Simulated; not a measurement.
**MgS: equation of state with r2SCAN**

MgS:

```
S Mg
1.0
     0.00000    2.83312    2.83312
     2.83312    0.00000    2.83312
     2.83312    2.83312    0.00000
S Mg
1 1
Direct
  0.25000 0.25000 0.25000
  0.00000 0.00000 0.00000
```

The cell comes from a database or a generator and needn't be the stable form of this composition.

| Quantity | Value |
| --- | --- |
| Program | unnamed code |
| Task | equation of state |
| Functional | r2SCAN |
| Potentials or basis | all-electron LAPW, scalar-relativistic |
| Basis error allowed | 0.001 eV/atom |
| k mesh | 8 × 8 × 8 |
| Occupations | fermi-dirac, width 0.05 eV |
| Spin | no spin polarisation |

- Equilibrium volume: 22.68 Å³/atom
- Bulk modulus: 60 GPa
- Pressure derivative of the bulk modulus: 4.0

Energy against volume, from the lowest point:
```csv
volume (Å³/atom),energy (meV/atom)
21.376,15.53
21.831,6.37
22.285,1.31
22.740,0.00
23.195,2.06
23.650,7.17
24.105,15.06
```

All runs of the series together: 83 s on 1 thread of Intel(R) Xeon(R) Platinum 8259CL CPU @ 2.50GHz (Skylake/Cascade Lake), on a shared host.
